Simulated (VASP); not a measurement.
# Sc (P-1) in VASP: further runs, part 2 of 7

VASP 6.6.1. Earlier steps stand in the parts before.

**12. Equation of state, PBEsol, 23.62 Å³/atom**

Contents of INCAR:

```
PREC = Accurate
ENCUT = 500
EDIFF = 1E-6
ISMEAR = 1
SIGMA = 0.2
LREAL = F
LASPH = T
NELM = 100
ALGO = Normal
ISIF = 2
LWAVE = F
LCHARG = F
GGA = PS
ADDGRID = F
```

Contents of KPOINTS:

```
Automatic mesh
0
Gamma
  2 2 2
```

Contents of POSCAR:

```
Sc
1.0
    3.1696164235      0.0000000000      0.0000000000
    1.4869339934      2.8154099469      0.0000000000
    1.5333461536      0.9170881146      2.6471674603
Sc
1
Direct
    0.0000000000      0.0000000000      0.0000000000
```

Potentials or basis: VASP PAW PBE potentials, release 64 (Sc_sv).

The run is started by

```bash
cat potpaw_PBE.64/Sc_sv/POTCAR > POTCAR
mpirun -np 1 vasp_std > vasp.out
```

Run time: 1.9 s. Hardware: 1 thread of Intel Xeon 6975P-C (Granite Rapids), shared host; peak memory 0.12 GiB.

These settings aren't checked as converged: the numbers below hold their error.

Results:

- Free energy: -7.2605 eV
- Pressure: -16.1 GPa
- Band gap on the k mesh: none (metal or under the smearing width)

Caveat: the k mesh is coarse (spacing up to 1.19 Å⁻¹), so the values aren't converged; the PAW data sets were made with another functional, which shifts forces and pressure a little.

**13. Equation of state, PBEsol, 25.08 Å³/atom**

INCAR is that of step 12.

KPOINTS is that of step 12.

Contents of POSCAR:

```
Sc
1.0
    3.2336663350      0.0000000000      0.0000000000
    1.5169811594      2.8723022436      0.0000000000
    1.5643311917      0.9356201402      2.7006600029
Sc
1
Direct
    0.0000000000      0.0000000000      0.0000000000
```

The run is started by

```bash
cat potpaw_PBE.64/Sc_sv/POTCAR > POTCAR
mpirun -np 1 vasp_std > vasp.out
```

Wall time 1.7 s (1 thread of Intel Xeon 6975P-C (Granite Rapids), shared host); peak memory 0.13 GiB.

The run converged, but some of its settings lie outside the range that counts as converged, so its numbers aren't taken as properties of the crystal.

Results:

* Free energy: -7.1118 eV
* Pressure: -16.6 GPa
* Band gap on the k mesh: none (metal or under the smearing width)

Caveat: the k mesh is coarse (spacing up to 1.16 Å⁻¹), so the values aren't converged; the PAW data sets were made with another functional, which shifts forces and pressure a little.

**14. Equation of state, PBEsol, 23.62 Å³/atom**

Edit INCAR of step 13 so:

```diff
@@ -1,3 +1,3 @@
 PREC = Accurate
-ENCUT = 500
+ENCUT = 600
 EDIFF = 1E-6
```

KPOINTS is that of step 13.

Contents of POSCAR:

```
Sc
1.0
    3.1696164235      0.0000000000      0.0000000000
    1.4869339934      2.8154099469      0.0000000000
    1.5333461536      0.9170881146      2.6471674603
Sc
1
Direct
    0.0000000000      0.0000000000      0.0000000000
```

The run is started by

```bash
cat potpaw_PBE.64/Sc_sv/POTCAR > POTCAR
mpirun -np 1 vasp_std > vasp.out
```

Run time: 2.8 s. Hardware: 1 thread of Intel Xeon 6975P-C (Granite Rapids), shared host; peak memory 0.15 GiB.

These settings aren't checked as converged: the numbers below hold their error.

What came out:

* Free energy: -7.2611 eV
* Pressure: -16.0 GPa
* Band gap on the k mesh: none (metal or under the smearing width)

Caveat: the k mesh is coarse (spacing up to 1.19 Å⁻¹), so the values aren't converged; the PAW data sets were made with another functional, which shifts forces and pressure a little.

**15. Equation of state, PBEsol, 25.08 Å³/atom**

INCAR is that of step 14.

KPOINTS is that of step 14.

Contents of POSCAR:

```
Sc
1.0
    3.2336663350      0.0000000000      0.0000000000
    1.5169811594      2.8723022436      0.0000000000
    1.5643311917      0.9356201402      2.7006600029
Sc
1
Direct
    0.0000000000      0.0000000000      0.0000000000
```

Potentials or basis: VASP PAW PBE potentials, release 64 (Sc_sv).

The run is started by

```bash
cat potpaw_PBE.64/Sc_sv/POTCAR > POTCAR
mpirun -np 1 vasp_std > vasp.out
```

Wall time 2.4 s (1 thread of Intel Xeon 6975P-C (Granite Rapids), shared host); peak memory 0.15 GiB.

The run converged, but some of its settings lie outside the range that counts as converged, so its numbers aren't taken as properties of the crystal.

What came out:

| Property | Result |
| --- | --- |
| Free energy | -7.1125 eV |
| Pressure | -16.5 GPa |
| Band gap on the k mesh | none (metal or under the smearing width) |

Caveat: the k mesh is coarse (spacing up to 1.16 Å⁻¹), so the values aren't converged; the PAW data sets were made with another functional, which shifts forces and pressure a little.

**16. Equation of state, PBEsol, 23.62 Å³/atom**

Edit INCAR of step 15 so:

```diff
@@ -1,3 +1,3 @@
 PREC = Accurate
-ENCUT = 600
+ENCUT = 200
 EDIFF = 1E-6
```

Contents of KPOINTS:

```
Automatic mesh
0
Gamma
  4 4 4
```

Contents of POSCAR:

```
Sc
1.0
    3.1696164235      0.0000000000      0.0000000000
    1.4869339934      2.8154099469      0.0000000000
    1.5333461536      0.9170881146      2.6471674603
Sc
1
Direct
    0.0000000000      0.0000000000      0.0000000000
```

The run is started by

```bash
cat potpaw_PBE.64/Sc_sv/POTCAR > POTCAR
mpirun -np 1 vasp_std > vasp.out
```

Wall time 1.8 s (1 thread of Intel Xeon 6975P-C (Granite Rapids), shared host); peak memory 0.1 GiB.

The run converged, but a check on its numbers failed (symmetry, net force, bounds or a known fault of this set-up), so they aren't taken as properties of the crystal.

Caveat: the k mesh is coarse (spacing up to 0.59 Å⁻¹), so the values aren't converged; the cutoff lies under the usual one of these potentials, so the numbers hold a large basis-set error; the PAW data sets were made with another functional, which shifts forces and pressure a little.

**17. Equation of state, PBEsol, 25.08 Å³/atom**

INCAR is that of step 16.

KPOINTS is that of step 16.

Contents of POSCAR:

```
Sc
1.0
    3.2336663350      0.0000000000      0.0000000000
    1.5169811594      2.8723022436      0.0000000000
    1.5643311917      0.9356201402      2.7006600029
Sc
1
Direct
    0.0000000000      0.0000000000      0.0000000000
```

The run is started by

```bash
cat potpaw_PBE.64/Sc_sv/POTCAR > POTCAR
mpirun -np 1 vasp_std > vasp.out
```

Wall time 2 s (1 thread of Intel Xeon 6975P-C (Granite Rapids), shared host); peak memory 0.1 GiB.

The run converged, but a check on its numbers failed (symmetry, net force, bounds or a known fault of this set-up), so they aren't taken as properties of the crystal.

Caveat: the k mesh is coarse (spacing up to 0.58 Å⁻¹), so the values aren't converged; the cutoff lies under the usual one of these potentials, so the numbers hold a large basis-set error; the PAW data sets were made with another functional, which shifts forces and pressure a little.

**18. Equation of state, PBEsol, 23.62 Å³/atom**

Edit INCAR of step 17 so:

```diff
@@ -1,3 +1,3 @@
 PREC = Accurate
-ENCUT = 200
+ENCUT = 300
 EDIFF = 1E-6
```

KPOINTS is that of step 17.

Contents of POSCAR:

```
Sc
1.0
    3.1696164235      0.0000000000      0.0000000000
    1.4869339934      2.8154099469      0.0000000000
    1.5333461536      0.9170881146      2.6471674603
Sc
1
Direct
    0.0000000000      0.0000000000      0.0000000000
```

Potentials or basis: VASP PAW PBE potentials, release 64 (Sc_sv).

The run is started by

```bash
cat potpaw_PBE.64/Sc_sv/POTCAR > POTCAR
mpirun -np 1 vasp_std > vasp.out
```

It took 3.1 s on 1 thread of Intel Xeon 6975P-C (Granite Rapids), shared host; peak memory 0.11 GiB.

The run converged, but some of its settings lie outside the range that counts as converged, so its numbers aren't taken as properties of the crystal.

What came out:

```
Free energy            : -6.5698 eV
Pressure               : 0.0 GPa
Band gap on the k mesh : none (metal or under the smearing width)
```

Caveat: the k mesh is coarse (spacing up to 0.59 Å⁻¹), so the values aren't converged; the PAW data sets were made with another functional, which shifts forces and pressure a little.

**19. Equation of state, PBEsol, 25.08 Å³/atom**

INCAR is that of step 18.

KPOINTS is that of step 18.

Contents of POSCAR:

```
Sc
1.0
    3.2336663350      0.0000000000      0.0000000000
    1.5169811594      2.8723022436      0.0000000000
    1.5643311917      0.9356201402      2.7006600029
Sc
1
Direct
    0.0000000000      0.0000000000      0.0000000000
```

The run is started by

```bash
cat potpaw_PBE.64/Sc_sv/POTCAR > POTCAR
mpirun -np 1 vasp_std > vasp.out
```

Run time: 2.6 s. Hardware: 1 thread of Intel Xeon 6975P-C (Granite Rapids), shared host; peak memory 0.11 GiB.

The run converged, but some of its settings lie outside the range that counts as converged, so its numbers aren't taken as properties of the crystal.

Results:

```yaml
Free_energy: -6.5609 eV
Pressure: -3.0 GPa
Band_gap_on_the_k_mesh: none (metal or under the smearing width)
```

Caveat: the k mesh is coarse (spacing up to 0.58 Å⁻¹), so the values aren't converged; the PAW data sets were made with another functional, which shifts forces and pressure a little.

**20. Equation of state, PBEsol, 23.62 Å³/atom**

Edit INCAR of step 19 so:

```diff
@@ -1,3 +1,3 @@
 PREC = Accurate
-ENCUT = 300
+ENCUT = 350
 EDIFF = 1E-6
```

KPOINTS is that of step 19.

Contents of POSCAR:

```
Sc
1.0
    3.1696164235      0.0000000000      0.0000000000
    1.4869339934      2.8154099469      0.0000000000
    1.5333461536      0.9170881146      2.6471674603
Sc
1
Direct
    0.0000000000      0.0000000000      0.0000000000
```

The run is started by

```bash
cat potpaw_PBE.64/Sc_sv/POTCAR > POTCAR
mpirun -np 1 vasp_std > vasp.out
```

It took 2.8 s on 1 thread of Intel Xeon 6975P-C (Granite Rapids), shared host; peak memory 0.12 GiB.

These settings aren't checked as converged: the numbers below hold their error.

Results:

| Quantity | Value |
| --- | --- |
| Free energy | -6.5690 eV |
| Pressure | 0.2 GPa |
| Band gap on the k mesh | none (metal or under the smearing width) |

Caveat: the k mesh is coarse (spacing up to 0.59 Å⁻¹), so the values aren't converged; the PAW data sets were made with another functional, which shifts forces and pressure a little.

**21. Equation of state, PBEsol, 25.08 Å³/atom**

INCAR is that of step 20.

KPOINTS is that of step 20.

Contents of POSCAR:

```
Sc
1.0
    3.2336663350      0.0000000000      0.0000000000
    1.5169811594      2.8723022436      0.0000000000
    1.5643311917      0.9356201402      2.7006600029
Sc
1
Direct
    0.0000000000      0.0000000000      0.0000000000
```

Potentials or basis: VASP PAW PBE potentials, release 64 (Sc_sv).

The run is started by

```bash
cat potpaw_PBE.64/Sc_sv/POTCAR > POTCAR
mpirun -np 1 vasp_std > vasp.out
```

It took 3.2 s on 1 thread of Intel Xeon 6975P-C (Granite Rapids), shared host; peak memory 0.12 GiB.

These settings aren't checked as converged: the numbers below hold their error.

Results:

* Free energy: -6.5599 eV
* Pressure: -2.8 GPa
* Band gap on the k mesh: none (metal or under the smearing width)

Caveat: the k mesh is coarse (spacing up to 0.58 Å⁻¹), so the values aren't converged; the PAW data sets were made with another functional, which shifts forces and pressure a little.

**22. Equation of state, PBEsol, 23.62 Å³/atom**

Edit INCAR of step 21 so:

```diff
@@ -1,3 +1,3 @@
 PREC = Accurate
-ENCUT = 350
+ENCUT = 400
 EDIFF = 1E-6
```

KPOINTS is that of step 21.

Contents of POSCAR:

```
Sc
1.0
    3.1696164235      0.0000000000      0.0000000000
    1.4869339934      2.8154099469      0.0000000000
    1.5333461536      0.9170881146      2.6471674603
Sc
1
Direct
    0.0000000000      0.0000000000      0.0000000000
```

The run is started by

```bash
cat potpaw_PBE.64/Sc_sv/POTCAR > POTCAR
mpirun -np 1 vasp_std > vasp.out
```

Run time: 4.3 s. Hardware: 1 thread of Intel Xeon 6975P-C (Granite Rapids), shared host; peak memory 0.13 GiB.

The run converged, but some of its settings lie outside the range that counts as converged, so its numbers aren't taken as properties of the crystal.

What came out:

```
Free energy            : -6.5690 eV
Pressure               : 0.4 GPa
Band gap on the k mesh : none (metal or under the smearing width)
```

Caveat: the k mesh is coarse (spacing up to 0.59 Å⁻¹), so the values aren't converged; the PAW data sets were made with another functional, which shifts forces and pressure a little.

**23. Equation of state, PBEsol, 25.08 Å³/atom**

INCAR is that of step 22.

KPOINTS is that of step 22.

Contents of POSCAR:

```
Sc
1.0
    3.2336663350      0.0000000000      0.0000000000
    1.5169811594      2.8723022436      0.0000000000
    1.5643311917      0.9356201402      2.7006600029
Sc
1
Direct
    0.0000000000      0.0000000000      0.0000000000
```

The run is started by

```bash
cat potpaw_PBE.64/Sc_sv/POTCAR > POTCAR
mpirun -np 1 vasp_std > vasp.out
```

It took 3.1 s on 1 thread of Intel Xeon 6975P-C (Granite Rapids), shared host; peak memory 0.13 GiB.

These settings aren't checked as converged: the numbers below hold their error.

Results:

```
Free energy            : -6.5599 eV
Pressure               : -2.6 GPa
Band gap on the k mesh : none (metal or under the smearing width)
```

Caveat: the k mesh is coarse (spacing up to 0.58 Å⁻¹), so the values aren't converged; the PAW data sets were made with another functional, which shifts forces and pressure a little.

**24. Equation of state, PBEsol, 23.62 Å³/atom**

Edit INCAR of step 23 so:

```diff
@@ -1,3 +1,3 @@
 PREC = Accurate
-ENCUT = 400
+ENCUT = 200
 EDIFF = 1E-6
```

Contents of KPOINTS:

```
Automatic mesh
0
Gamma
  6 6 6
```

Contents of POSCAR:

```
Sc
1.0
    3.1696164235      0.0000000000      0.0000000000
    1.4869339934      2.8154099469      0.0000000000
    1.5333461536      0.9170881146      2.6471674603
Sc
1
Direct
    0.0000000000      0.0000000000      0.0000000000
```

Potentials or basis: VASP PAW PBE potentials, release 64 (Sc_sv).

The run is started by

```bash
cat potpaw_PBE.64/Sc_sv/POTCAR > POTCAR
mpirun -np 1 vasp_std > vasp.out
```

It took 2.8 s on 1 thread of Intel Xeon 6975P-C (Granite Rapids), shared host; peak memory 0.11 GiB.

The run converged, but a check on its numbers failed (symmetry, net force, bounds or a known fault of this set-up), so they aren't taken as properties of the crystal.

Caveat: the k mesh is coarse (spacing up to 0.40 Å⁻¹), so the values aren't converged; the cutoff lies under the usual one of these potentials, so the numbers hold a large basis-set error; the PAW data sets were made with another functional, which shifts forces and pressure a little.

**25. Equation of state, PBEsol, 25.08 Å³/atom**

INCAR is that of step 24.

KPOINTS is that of step 24.

Contents of POSCAR:

```
Sc
1.0
    3.2336663350      0.0000000000      0.0000000000
    1.5169811594      2.8723022436      0.0000000000
    1.5643311917      0.9356201402      2.7006600029
Sc
1
Direct
    0.0000000000      0.0000000000      0.0000000000
```

The run is started by

```bash
cat potpaw_PBE.64/Sc_sv/POTCAR > POTCAR
mpirun -np 1 vasp_std > vasp.out
```

Run time: 3 s. Hardware: 1 thread of Intel Xeon 6975P-C (Granite Rapids), shared host; peak memory 0.11 GiB.

The run converged, but a check on its numbers failed (symmetry, net force, bounds or a known fault of this set-up), so they aren't taken as properties of the crystal.

Caveat: the k mesh is coarse (spacing up to 0.39 Å⁻¹), so the values aren't converged; the cutoff lies under the usual one of these potentials, so the numbers hold a large basis-set error; the PAW data sets were made with another functional, which shifts forces and pressure a little.

**26. Equation of state, PBEsol, 23.62 Å³/atom**

Edit INCAR of step 25 so:

```diff
@@ -1,3 +1,3 @@
 PREC = Accurate
-ENCUT = 200
+ENCUT = 500
 EDIFF = 1E-6
```

Contents of KPOINTS:

```
Automatic mesh
0
Gamma
  4 4 4
```

Contents of POSCAR:

```
Sc
1.0
    3.1696164235      0.0000000000      0.0000000000
    1.4869339934      2.8154099469      0.0000000000
    1.5333461536      0.9170881146      2.6471674603
Sc
1
Direct
    0.0000000000      0.0000000000      0.0000000000
```

The run is started by

```bash
cat potpaw_PBE.64/Sc_sv/POTCAR > POTCAR
mpirun -np 1 vasp_std > vasp.out
```

It took 3.1 s on 1 thread of Intel Xeon 6975P-C (Granite Rapids), shared host; peak memory 0.13 GiB.

The run converged, but some of its settings lie outside the range that counts as converged, so its numbers aren't taken as properties of the crystal.

What came out:

```
Free energy            : -6.5692 eV
Pressure               : 0.5 GPa
Band gap on the k mesh : none (metal or under the smearing width)
```

Caveat: the k mesh is coarse (spacing up to 0.59 Å⁻¹), so the values aren't converged; the PAW data sets were made with another functional, which shifts forces and pressure a little.

**27. Equation of state, PBEsol, 25.08 Å³/atom**

INCAR is that of step 26.

KPOINTS is that of step 26.

Contents of POSCAR:

```
Sc
1.0
    3.2336663350      0.0000000000      0.0000000000
    1.5169811594      2.8723022436      0.0000000000
    1.5643311917      0.9356201402      2.7006600029
Sc
1
Direct
    0.0000000000      0.0000000000      0.0000000000
```

Potentials or basis: VASP PAW PBE potentials, release 64 (Sc_sv).

The run is started by

```bash
cat potpaw_PBE.64/Sc_sv/POTCAR > POTCAR
mpirun -np 1 vasp_std > vasp.out
```

Wall time 3.3 s (1 thread of Intel Xeon 6975P-C (Granite Rapids), shared host); peak memory 0.13 GiB.

The run converged, but some of its settings lie outside the range that counts as converged, so its numbers aren't taken as properties of the crystal.

Results:

* Free energy: -6.5601 eV
* Pressure: -2.6 GPa
* Band gap on the k mesh: none (metal or under the smearing width)

Caveat: the k mesh is coarse (spacing up to 0.58 Å⁻¹), so the values aren't converged; the PAW data sets were made with another functional, which shifts forces and pressure a little.

**28. Equation of state, PBEsol, 23.62 Å³/atom**

Edit INCAR of step 27 so:

```diff
@@ -1,3 +1,3 @@
 PREC = Accurate
-ENCUT = 500
+ENCUT = 600
 EDIFF = 1E-6
```

KPOINTS is that of step 27.

Contents of POSCAR:

```
Sc
1.0
    3.1696164235      0.0000000000      0.0000000000
    1.4869339934      2.8154099469      0.0000000000
    1.5333461536      0.9170881146      2.6471674603
Sc
1
Direct
    0.0000000000      0.0000000000      0.0000000000
```

The run is started by

```bash
cat potpaw_PBE.64/Sc_sv/POTCAR > POTCAR
mpirun -np 1 vasp_std > vasp.out
```

Wall time 5.8 s (1 thread of Intel Xeon 6975P-C (Granite Rapids), shared host); peak memory 0.16 GiB.

The run converged, but some of its settings lie outside the range that counts as converged, so its numbers aren't taken as properties of the crystal.

Results:

| Item | Value |
| --- | --- |
| Free energy | -6.5699 eV |
| Pressure | 0.5 GPa |
| Band gap on the k mesh | none (metal or under the smearing width) |

Caveat: the k mesh is coarse (spacing up to 0.59 Å⁻¹), so the values aren't converged; the PAW data sets were made with another functional, which shifts forces and pressure a little.

**29. Equation of state, PBEsol, 25.08 Å³/atom**

INCAR is that of step 28.

KPOINTS is that of step 28.

Contents of POSCAR:

```
Sc
1.0
    3.2336663350      0.0000000000      0.0000000000
    1.5169811594      2.8723022436      0.0000000000
    1.5643311917      0.9356201402      2.7006600029
Sc
1
Direct
    0.0000000000      0.0000000000      0.0000000000
```

The run is started by

```bash
cat potpaw_PBE.64/Sc_sv/POTCAR > POTCAR
mpirun -np 1 vasp_std > vasp.out
```

Wall time 5.6 s (1 thread of Intel Xeon 6975P-C (Granite Rapids), shared host); peak memory 0.15 GiB.

These settings aren't checked as converged: the numbers below hold their error.

What came out:

| Item | Value |
| --- | --- |
| Free energy | -6.5607 eV |
| Pressure | -2.5 GPa |
| Band gap on the k mesh | none (metal or under the smearing width) |

Caveat: the k mesh is coarse (spacing up to 0.58 Å⁻¹), so the values aren't converged; the PAW data sets were made with another functional, which shifts forces and pressure a little.

(Part 2 of 7 ends here.)
